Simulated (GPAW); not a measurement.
# Co4N (Pm-3m) in GPAW: convergence with k mesh

Aim: find how far k mesh must go before the results for Co4N settle, at LDA. This setting moves, with any that are tied to it; all else stays.

Program: GPAW 26.7.0. These are calculated values, not measurements. Logs are shortened: lines on timing, memory, paths and dates and some standing lists are left out, and cuts for length are marked. The log counts tension as positive stress, the text compression.

**1. The crystal as given**

It takes space group Pm-3m (No. 221, cubic). The conventional cell has a = 3.710 Å, b = 3.710 Å, c = 3.710 Å, α = 90.00°, β = 90.00°, γ = 90.00°. Co (site symmetry m-3m) has 12 Co at 2.62 Å as nearest neighbours. Co (site symmetry 4/mmm) is surrounded by 2 N at 1.85 Å. N (site symmetry m-3m) is surrounded by 6 Co at 1.85 Å.

The cell comes from a database or a generator and needn't be the stable form of this composition.

**2. With k mesh 2 × 2 × 2**

run.py

```python
from ase import Atoms
from ase.dft.bandgap import bandgap
from ase.io import write
from ase.units import GPa
from gpaw import GPAW, PW

atoms = Atoms(['Co', 'Co', 'Co', 'Co', 'N'],
              cell=[[3.7095306533, 0.0, 0.0],
                    [0.0, 3.7095306533, 0.0],
                    [0.0, 0.0, 3.7095306533]],
              scaled_positions=[[0.5, 0.5, 0.5],
                                [0.0, 0.0, 0.5],
                                [0.0, 0.5, 0.0],
                                [0.5, 0.0, 0.0],
                                [0.0, 0.0, 0.0]],
              pbc=True)
atoms.set_initial_magnetic_moments([2.0, 2.0, 2.0, 2.0, 0.0])

calc = GPAW(mode=PW(800),
            xc='LDA',
            kpts={'size': (2, 2, 2), 'gamma': True},
            occupations={'name': 'fermi-dirac', 'width': 0.05},
            nbands=41,
            convergence={'density': 1e-05, 'energy': 1e-05},
            maxiter=100,
            txt='gpaw.txt')
atoms.calc = calc
energy = atoms.get_potential_energy()
forces = atoms.get_forces()
stress = atoms.get_stress()
calc.write('gs.gpw')
write('result.traj', atoms)
print(f'Energy: {energy:.6f} eV')
print('Forces (eV/A):')
print(forces.round(4))
print('Stress (GPa):', (stress / GPa).round(3))
print('Moments:', calc.get_magnetic_moments().round(3))
print('Fermi level:', round(calc.get_fermi_level(), 4), 'eV')
print(f'Gap: {bandgap(calc)[0]:.4f} eV, direct: {bandgap(calc, direct=True)[0]:.4f} eV')
```

Potentials or basis: the program's PAW data sets (release 1.2.1) made for this functional, pw.

Run with:

```sh
$ OMP_NUM_THREADS=1 python run.py
```

Wall time 30 s (1 thread of Arm Neoverse V1, shared host); peak memory 0.19 GiB.

Results:

* Free energy: -46.0943 eV
* Pressure: -13.0 GPa
* Band gap on the k mesh: none (metal or under the smearing width)
* Net moment: 6.64 μB per cell
* Site moments: Co +1.89, +1.54; N +0.08 μB

**3. With k mesh 3 × 3 × 3**

Changes to run.py since step 2:

```diff
@@ -20,3 +20,3 @@
             xc='LDA',
-            kpts={'size': (2, 2, 2), 'gamma': True},
+            kpts={'size': (3, 3, 3), 'gamma': True},
             occupations={'name': 'fermi-dirac', 'width': 0.05},
```

Potentials or basis: the program's PAW data sets (release 1.2.1) made for this functional, pw.

Run with:

```sh
$ OMP_NUM_THREADS=1 python run.py
```

Run time: 26 s. Hardware: 1 thread of Arm Neoverse V1, shared host; peak memory 0.19 GiB.

What came out:

```
Free energy            : -46.5973 eV
Pressure               : -14.0 GPa
Band gap on the k mesh : none (metal or under the smearing width)
Net moment             : 5.81 μB per cell
Site moments           : Co +1.83, +1.32; N +0.06 μB
```

**4. With k mesh 4 × 4 × 4**

Changes to run.py since step 3:

```diff
@@ -20,3 +20,3 @@
             xc='LDA',
-            kpts={'size': (3, 3, 3), 'gamma': True},
+            kpts={'size': (4, 4, 4), 'gamma': True},
             occupations={'name': 'fermi-dirac', 'width': 0.05},
```

Run with:

```sh
$ OMP_NUM_THREADS=1 python run.py
```

Run time: 53 s. Hardware: 1 thread of Arm Neoverse V1, shared host; peak memory 0.22 GiB.

The run converged. Its results:

* Free energy: -46.6860 eV
* Pressure: -14.0 GPa
* Band gap on the k mesh: none (metal or under the smearing width)
* Net moment: 6.13 μB per cell
* Site moments: Co +1.84, +1.41; N +0.06 μB

**5. With k mesh 5 × 5 × 5**

Changes to run.py since step 4:

```diff
@@ -20,3 +20,3 @@
             xc='LDA',
-            kpts={'size': (4, 4, 4), 'gamma': True},
+            kpts={'size': (5, 5, 5), 'gamma': True},
             occupations={'name': 'fermi-dirac', 'width': 0.05},
```

Run with:

```sh
$ OMP_NUM_THREADS=1 python run.py
```

Run time: 50 s. Hardware: 1 thread of Arm Neoverse V1, shared host; peak memory 0.22 GiB.

The run converged. Its results:

```
Free energy            : -46.6836 eV
Pressure               : -14.0 GPa
Band gap on the k mesh : none (metal or under the smearing width)
Net moment             : 6.01 μB per cell
Site moments           : Co +1.86, +1.37; N +0.05 μB
```

**6. With k mesh 6 × 6 × 6**

Changes to run.py since step 5:

```diff
@@ -20,3 +20,3 @@
             xc='LDA',
-            kpts={'size': (5, 5, 5), 'gamma': True},
+            kpts={'size': (6, 6, 6), 'gamma': True},
             occupations={'name': 'fermi-dirac', 'width': 0.05},
```

Potentials or basis: the program's PAW data sets (release 1.2.1) made for this functional, pw.

Run with:

```sh
$ OMP_NUM_THREADS=1 python run.py
```

Wall time 99 s (1 thread of Arm Neoverse V1, shared host); peak memory 0.25 GiB.

Results (log left out):

```yaml
Free_energy: -46.6810 eV
Pressure: -13.9 GPa
Band_gap_on_the_k_mesh: none (metal or under the smearing width)
Net_moment: 6.11 μB per cell
Site_moments: Co +1.87, +1.40; N +0.05 μB
```

**7. With k mesh 7 × 7 × 7**

Changes to run.py since step 6:

```diff
@@ -20,3 +20,3 @@
             xc='LDA',
-            kpts={'size': (6, 6, 6), 'gamma': True},
+            kpts={'size': (7, 7, 7), 'gamma': True},
             occupations={'name': 'fermi-dirac', 'width': 0.05},
```

Run with:

```sh
$ OMP_NUM_THREADS=1 python run.py
```

Run time: 100 s. Hardware: 1 thread of Arm Neoverse V1, shared host; peak memory 0.25 GiB.

Results (log left out):

```yaml
Free_energy: -46.6826 eV
Pressure: -13.8 GPa
Band_gap_on_the_k_mesh: none (metal or under the smearing width)
Net_moment: 6.16 μB per cell
Site_moments: Co +1.88, +1.41; N +0.05 μB
```

**8. With k mesh 8 × 8 × 8**

Changes to run.py since step 7:

```diff
@@ -20,3 +20,3 @@
             xc='LDA',
-            kpts={'size': (7, 7, 7), 'gamma': True},
+            kpts={'size': (8, 8, 8), 'gamma': True},
             occupations={'name': 'fermi-dirac', 'width': 0.05},
```

Run with:

```sh
$ OMP_NUM_THREADS=1 python run.py
```

It took 2.7 min on 1 thread of Arm Neoverse V1, shared host; peak memory 0.31 GiB.

It converged, with:

| Quantity | Value |
| --- | --- |
| Free energy | -46.6822 eV |
| Pressure | -14.0 GPa |
| Band gap on the k mesh | none (metal or under the smearing width) |
| Net moment | 6.08 μB per cell |
| Site moments | Co +1.88, +1.39; N +0.04 μB |

**9. With k mesh 10 × 10 × 10**

Changes to run.py since step 8:

```diff
@@ -20,3 +20,3 @@
             xc='LDA',
-            kpts={'size': (8, 8, 8), 'gamma': True},
+            kpts={'size': (10, 10, 10), 'gamma': True},
             occupations={'name': 'fermi-dirac', 'width': 0.05},
```

Potentials or basis: the program's PAW data sets (release 1.2.1) made for this functional, pw.

Run with:

```sh
$ OMP_NUM_THREADS=1 python run.py
```

gpaw.txt:

```text
__  _  _
 | _ |_)|_||  |
 |__||  | ||/\| - 26.7.0

Input parameters:
  mode=PW(ecut=800.0),
  convergence={'density': 1e-05, 'energy': 1e-05},
  kpts=MonkhorstPack(size=(10, 10, 10), gamma=True),
  maxiter=100,
  nbands=41,
  occupations=Occupations(name='fermi-dirac', width=0.05),
  xc=XC(name='LDA')

Diagonalizing LCAO Hamiltonian
Converting LCAO to pw mode
   .--------.
  /|        |
 * |        |
 | |   Co   |
 | |        |
 Co.--------.
 |/o       /
 N---Co---*

Atoms  # Å, Bohr magnetons
|   | symbol |        x |        y |        z |    initial magnetic moments |
|---|--------|----------|----------|----------|-----------------------------|
| 0 |     Co | 1.854765 | 1.854765 | 1.854765 | ( 0.0000,  0.0000,  2.0000) |
| 1 |     Co | 0.000000 | 0.000000 | 1.854765 | ( 0.0000,  0.0000,  2.0000) |
| 2 |     Co | 0.000000 | 1.854765 | 0.000000 | ( 0.0000,  0.0000,  2.0000) |
| 3 |     Co | 1.854765 | 0.000000 | 0.000000 | ( 0.0000,  0.0000,  2.0000) |
| 4 |      N | 0.000000 | 0.000000 | 0.000000 | ( 0.0000,  0.0000,  0.0000) |

Unit cell  # Å
| periodic |        x |        y |        z |  lengths |    angles |
|----------|----------|----------|----------|----------|-----------|
|      yes | 3.709531 | 0.000000 | 0.000000 | 3.709531 | 90.000000 |
|      yes | 0.000000 | 3.709531 | 0.000000 | 3.709531 | 90.000000 |
|      yes | 0.000000 | 0.000000 | 3.709531 | 3.709531 | 90.000000 |

Number of symmetries: 48
Symmetry operations  # r_c * U_cc + t_c -> r_c
|    | kind |            matrix            |
|----|------|------------------------------|
|  0 |  E   |  1, 0, 0,  0, 1, 0,  0, 0, 1 |
|  1 |  σ   |  1, 0, 0,  0, 1, 0,  0, 0,-1 |
|  2 |  σ   |  1, 0, 0,  0, 0, 1,  0, 1, 0 |
|  3 |  C4  |  1, 0, 0,  0, 0, 1,  0,-1, 0 |
|  4 |  C4  |  1, 0, 0,  0, 0,-1,  0, 1, 0 |
|  5 |  σ   |  1, 0, 0,  0, 0,-1,  0,-1, 0 |
|  6 |  σ   |  1, 0, 0,  0,-1, 0,  0, 0, 1 |
|  7 |  C2  |  1, 0, 0,  0,-1, 0,  0, 0,-1 |
|  8 |  σ   |  0, 1, 0,  1, 0, 0,  0, 0, 1 |
|  9 |  C2  |  0, 1, 0,  1, 0, 0,  0, 0,-1 |
| 10 |  C3  |  0, 1, 0,  0, 0, 1,  1, 0, 0 |
| 11 |  S6  |  0, 1, 0,  0, 0, 1, -1, 0, 0 |
| 12 |  S6  |  0, 1, 0,  0, 0,-1,  1, 0, 0 |
| 13 |  C3  |  0, 1, 0,  0, 0,-1, -1, 0, 0 |
| 14 |  C4  |  0, 1, 0, -1, 0, 0,  0, 0, 1 |
| 15 |  S4  |  0, 1, 0, -1, 0, 0,  0, 0,-1 |
| 16 |  C3  |  0, 0, 1,  1, 0, 0,  0, 1, 0 |
| 17 |  S6  |  0, 0, 1,  1, 0, 0,  0,-1, 0 |
| 18 |  σ   |  0, 0, 1,  0, 1, 0,  1, 0, 0 |
| 19 |  C4  |  0, 0, 1,  0, 1, 0, -1, 0, 0 |
| 20 |  C2  |  0, 0, 1,  0,-1, 0,  1, 0, 0 |
| 21 |  S4  |  0, 0, 1,  0,-1, 0, -1, 0, 0 |
| 22 |  S6  |  0, 0, 1, -1, 0, 0,  0, 1, 0 |
| 23 |  C3  |  0, 0, 1, -1, 0, 0,  0,-1, 0 |
| 24 |  S6  |  0, 0,-1,  1, 0, 0,  0, 1, 0 |
| 25 |  C3  |  0, 0,-1,  1, 0, 0,  0,-1, 0 |
| 26 |  C4  |  0, 0,-1,  0, 1, 0,  1, 0, 0 |
| 27 |  σ   |  0, 0,-1,  0, 1, 0, -1, 0, 0 |
| 28 |  S4  |  0, 0,-1,  0,-1, 0,  1, 0, 0 |
| 29 |  C2  |  0, 0,-1,  0,-1, 0, -1, 0, 0 |
| 30 |  C3  |  0, 0,-1, -1, 0, 0,  0, 1, 0 |
| 31 |  S6  |  0, 0,-1, -1, 0, 0,  0,-1, 0 |
| 32 |  C4  |  0,-1, 0,  1, 0, 0,  0, 0, 1 |
| 33 |  S4  |  0,-1, 0,  1, 0, 0,  0, 0,-1 |
[... 113 lines left out ...]
eigensolver:
  PPCG
  Converge bands: occupied
  niter=2

density mixing:
  MSR1-Mixer
  Pratt-step length: 0.05
  Maximum mixing coefficient: 0.75
  Old densities: 10
  SVD Regularization: 0.005
  Good broyden scale: 1.0
  Trust region scale: 1.0
  Backstep threshold: 4.0
  History deletion threshold: 6.0
  Fourier metric: weight=20.0, sigma=0.015

occupation numbers:
  Fermi-Dirac:
    width: 0.0500  # eV

poisson solver:
  ecut: 6400.0  # eV

xc functional:
  name: None

convergence criteria:
- Maximum integral of absolute [dens]ity change: 1e-05 electrons / valence electron
- Maximum [total energy] change in last 3 cyles: 1e-05 eV / valence electron
- Maximum integral of absolute [eigenst]ate change: 4e-08 eV^2 / valence electron
maximum number of iterations: 100

SCF iterations
|iter     | |      energy | eigst |  dens |  magmom |
|---------|-|-------------|-------|-------|---------|
|iter:   1| |  -46.887954 | +0.70 |       |  +8.0093|
|iter:   2| |  -46.874677 | -1.42 | -1.10 |  +7.9373|
|iter:   3| |  -48.350567 | -1.32 | -1.12 |  +7.5300|
|iter:   4| |  -46.564512 | -1.79 | -0.85 |  +7.4716|
|iter:   5| |  -46.580453 | -2.81 | -1.20 |  +7.1668|
|iter:   6| |  -46.639443 | -3.07 | -1.45 |  +6.6998|
|iter:   7| |  -46.651753 | -3.11 | -1.48 |  +6.2152|
|iter:   8| |  -46.650623 | -4.25 | -2.14 |  +6.1309|
|iter:   9| |  -46.649876 | -4.85 | -2.23 |  +6.1079|
|iter:  10| |  -46.649888 | -5.53 | -2.90 |  +6.1182|
|iter:  11| |  -46.649886c| -6.59 | -3.29 |  +6.1264|
|iter:  12| |  -46.649887c| -7.65c| -4.05 |  +6.1277|
|iter:  13| |  -46.649886c| -7.73c| -4.27 |  +6.1279|
|iter:  14| |  -46.649886c| -8.27c| -4.80 |  +6.1280|
|iter:  15| |  -46.649886c| -8.56c| -5.25c|  +6.1280|

Converged in 15 steps
Energy contributions relative to reference atoms: (reference = -152823.941260)

Energy contributions:
  Kinetic:          49.711555
  Coulomb:         -41.985904
  Zero:             -0.147959
  External:          0.000000
  Xc:              -54.196990
  Entropy:          -0.061177
  Spinorbit:         0.000000
  ----------------------------
  Free energy:     -46.680474
  Extrapolated:    -46.649886

dipole moment: (-29.284653, -29.284653, -29.284653)  # |e|*Ang

Total magnetic moment: (0.000000, 0.000000, 6.127982)

Local magnetic moments
|        x |        y |        z |
|----------|----------|----------|
| 0.000000 | 0.000000 | 1.879857 |  # Co   0
| 0.000000 | 0.000000 | 1.401946 |  # Co   1
| 0.000000 | 0.000000 | 1.401946 |  # Co   2
| 0.000000 | 0.000000 | 1.401946 |  # Co   3
| 0.000000 | 0.000000 | 0.047010 |  # N    4

Fermi level: 10.146
Eigenvalues  # (at kpt = [0.000, 0.000, 0.000])
| band index |      eig [eV] | occ [0-1] |      eig [eV] | occ [0-1] |
|------------|---------------|-----------|---------------|-----------|
|          0 |        -7.726 |     1.000 |        -7.497 |     1.000 |
|        ... |               |           |               |           |
|         12 |         7.369 |     1.000 |         8.793 |     1.000 |
|         13 |         8.026 |     1.000 |         9.259 |     1.000 |
|         14 |         8.026 |     1.000 |         9.259 |     1.000 |
|         15 |         8.888 |     1.000 |        10.600 |     0.000 |
|         16 |         8.888 |     1.000 |        10.600 |     0.000 |
|         17 |         9.019 |     1.000 |        10.600 |     0.000 |
|         18 |         9.019 |     1.000 |        10.652 |     0.000 |
|         19 |         9.019 |     1.000 |        10.652 |     0.000 |
|         20 |         9.236 |     1.000 |        10.746 |     0.000 |
|         21 |         9.408 |     1.000 |        11.094 |     0.000 |
|         22 |         9.408 |     1.000 |        11.094 |     0.000 |
|         23 |         9.408 |     1.000 |        11.094 |     0.000 |
|         24 |        12.179 |     0.000 |        13.264 |     0.000 |
|         25 |        14.910 |     0.000 |        15.121 |     0.000 |
|         26 |        14.910 |     0.000 |        15.121 |     0.000 |
|        ... |               |           |               |           |
|         40 |        29.452 |     0.000 |        29.863 |     0.000 |

No gap
No difference between direct/indirect transitions

Forces  # eV/Ang
|        x |        y |       z |
|----------|----------|---------|
|  0.00000 |  0.00000 | 0.00000 |  # Co   0
| -0.00000 | -0.00000 | 0.00000 |  # Co   1
| -0.00000 |  0.00000 | 0.00000 |  # Co   2
|  0.00000 | -0.00000 | 0.00000 |  # Co   3
|  0.00000 |  0.00000 | 0.00000 |  # N    4

Stress tensor  # eV/Ang^3
|        x |        y |        z |
|----------|----------|----------|
| 0.086067 | 0.000000 | 0.000000 |
| 0.000000 | 0.086067 | 0.000000 |
| 0.000000 | 0.000000 | 0.086067 |

# Writing to gs.gpw (mode='')
```

Run time: 4.4 min. Hardware: 1 thread of Arm Neoverse V1, shared host; peak memory 0.39 GiB.

Results:

- Free energy: -46.6805 eV
- Pressure: -13.8 GPa
- Band gap on the k mesh: none (metal or under the smearing width)
- Net moment: 6.13 μB per cell
- Site moments: Co +1.88, +1.40; N +0.05 μB

**10. Result**

```tsv
k mesh	energy less the tightest run, at zero smearing (meV/atom)	pressure (GPa)	largest site moment (μB)	SCF cycles	CPU time (s)	peak memory (GiB)
2 × 2 × 2	118.21	-13.04	1.89	19	30	0.19
3 × 3 × 3	18.36	-14.03	1.83	16	26	0.19
4 × 4 × 4	-1.38	-14.01	1.84	15	53	0.22
5 × 5 × 5	-0.67	-14.05	1.86	14	50	0.22
6 × 6 × 6	-0.10	-13.89	1.87	15	99	0.25
7 × 7 × 7	-0.75	-13.81	1.88	15	100	0.25
8 × 8 × 8	-0.45	-13.97	1.88	14	160	0.31
10 × 10 × 10	0.00	-13.79	1.88	15	260	0.39
```

Against the tightest run, the energy stays within 1 meV/atom from 5 × 5 × 5 on; the largest site moment stays within 0.02 μB from 6 × 6 × 6 on. Not settled before the last step: the pressure (to 0.1 GPa). Meshes of other sizes hit other points, so gaps and Fermi surfaces needn't settle smoothly. The tightest run that finished is the yardstick and may itself not be fully converged.
